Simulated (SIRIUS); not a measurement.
The system is LiO.

```
O Li
1.0
     2.53812    0.00000    0.00000
     0.00000    2.53812    0.00000
     0.00000    0.00000    2.53812
O Li
1 1
Direct
  0.00000 0.00000 0.00000
  0.50000 0.50000 0.50000
```

The cell comes from a database or a generator and needn't be the stable form of this composition.

- Program: SIRIUS 7.12.0
- Task: single point
- Functional: PBE
- Potentials or basis: all-electron FP-LAPW
- Cutoff: 276 eV
- Basis: apw+lo standard
- k mesh: 10 × 10 × 10
- Occupations: fermi-dirac, width 0.05 eV
- Spin: no spin polarisation

On this cell: largest force zero by symmetry; band gap on the k mesh none (metal or under the smearing width).

The same run follows on a disturbed copy (atoms moved at random):

```
CELL_PARAMETERS angstrom
2.53812 0.00000 0.00000
0.00000 2.53812 0.00000
0.00000 0.00000 2.53812
ATOMIC_POSITIONS crystal
O 0.99452 0.00908 0.99971
Li 0.48069 0.49336 0.50231
```

Problem. What changes?

Solution. The energy (extrapolated to zero smearing) moves by +0.8 meV/atom; largest force 0.063 eV/Å; band gap on the k mesh none (metal or under the smearing width).

Forces in eV/Å, atoms in the order of the input:
```
O   -0.042 -0.047  0.008
Li   0.041  0.046 -0.008
```

Caveats: an odd number of electrons without spin polarisation forces a metal; a magnetic or distorted state may lie lower.

Time and hardware: of two timed runs behind this (PBE single point; inputs of 2 atoms), the shorter needed 27 s of wall time and the longer 2.4 min, on one thread of Arm Neoverse V2. The hosts were shared with other jobs.
